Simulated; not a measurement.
**EuPd2 under changes of volume**

One of the cells (24.170 Å³/atom); the others are scaled copies at fixed shape and fractional positions:

```
Eu Pd
1.0
    -1.98028    1.98028    4.62270
     1.98028   -1.98028    4.62270
     1.98028    1.98028   -4.62270
Eu Pd
1 2
Direct
  0.00000 0.00000 0.00000
  0.25000 0.75000 0.50000
  0.75000 0.25000 0.50000
```

The cell comes from a database or a generator and needn't be the stable form of this composition.

| Property | Result |
| --- | --- |
| Program | unnamed code |
| Functional | PBE |
| Potentials or basis | built-in PAW |
| Cutoff | 420 eV (not typed: the program's choice for these potentials) |
| k mesh | 9 × 9 × 9 |
| Occupations | fermi-dirac, width 0.05 eV |
| Spin | collinear spin, ferromagnetic start |
| Starting moments | [7.0, 0.0, 0.0] μB |

```csv
volume (Å³/atom),energy over the lowest point (meV/atom),pressure (GPa),moment (μB per cell)
22.720,3.00,1.8,6.80
23.204,0.00,0.2,6.80
23.687,1.45,-1.2,6.81
24.170,6.83,-2.4,6.81
24.654,?,?,?
25.137,27.53,-4.4,6.82
25.621,42.09,-5.2,6.82
```

Problem. What does the run at 24.654 Å³/atom give?

Solution. Energy over the lowest point 15.66 meV/atom; pressure -3.5 GPa; moment 6.81 μB per cell.

Worked out: A Birch-Murnaghan fit of order 3 (a polynomial in V^(-2/3)) to the other rows has its minimum at 23.28 Å³/atom with B0 = V·E''(V) = 70 GPa and B' = 5.1 at fixed shape and positions, which overstates the stiffness. It gives 15.67 meV/atom at 24.654 Å³/atom, against the run's 15.66, and -dE/dV = -3.5 GPa, against -3.5. A straight line through the other rows of the moment, of slope 0.00771 μB per Å³/atom, gives 6.81 μB, against the run's 6.81.

Energies are extrapolated to zero smearing.

Caveats: without U or exact exchange the f levels are misplaced, which can close gaps and shift moments and volumes.

Run times: 7 timed runs behind this (PBE single point; inputs of 3 atoms) needed 19 to 27 s of wall time each (median 22 s), on 2 threads of Arm Neoverse V1. Launch command: `dft run input.yaml --threads 2 --pin off --max-ram 5120MiB --backend cpu --events-out ev --progress --plain --runs-dir out`. The hosts were shared with other jobs. The program was a development build.
